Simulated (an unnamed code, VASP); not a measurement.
TlCl in VASP and in the unnamed code

```
Tl Cl
1.0
     0.00000    3.10007    3.10007
     3.10007    0.00000    3.10007
     3.10007    3.10007    0.00000
Tl Cl
1 1
Direct
  0.00000 0.00000 0.00000
  0.50000 0.50000 0.50000
```

Alike in both runs: functional PBE; dispersion D3(BJ); k mesh 8 × 8 × 8; no spin polarisation.

The unnamed code relaxed the structure, and its values are those at the end. VASP's run is a single point on that final structure, the one shown.

```csv
,VASP,unnamed code
version,VASP 6.6.1,unnamed code
potentials or method,"VASP PAW PBE potentials, release 64 (Tl_d, Cl)","scalar-relativistic, plane waves, PAW"
plane-wave cutoff (eV),520,420
occupations,"gaussian, width 0.01 eV",fixed
valence electrons in the cell,20,20
```

```tsv
	VASP	unnamed code	unnamed code less VASP
gap on the k mesh at the Fermi level (eV)	1.98	1.97	-0.010
least direct gap on the mesh (eV)	1.98	1.97	-0.010
pressure (GPa)	2.9	3.0	+0.07
```

The unnamed code warned: «dispersion_switch_in_reach».

Caveats: spin-orbit coupling is left out, which as a rule narrows the gap of such compounds by several tenths of an eV. A k mesh can miss the band edges. As with any semilocal functional, this PBE gap is likely too small.
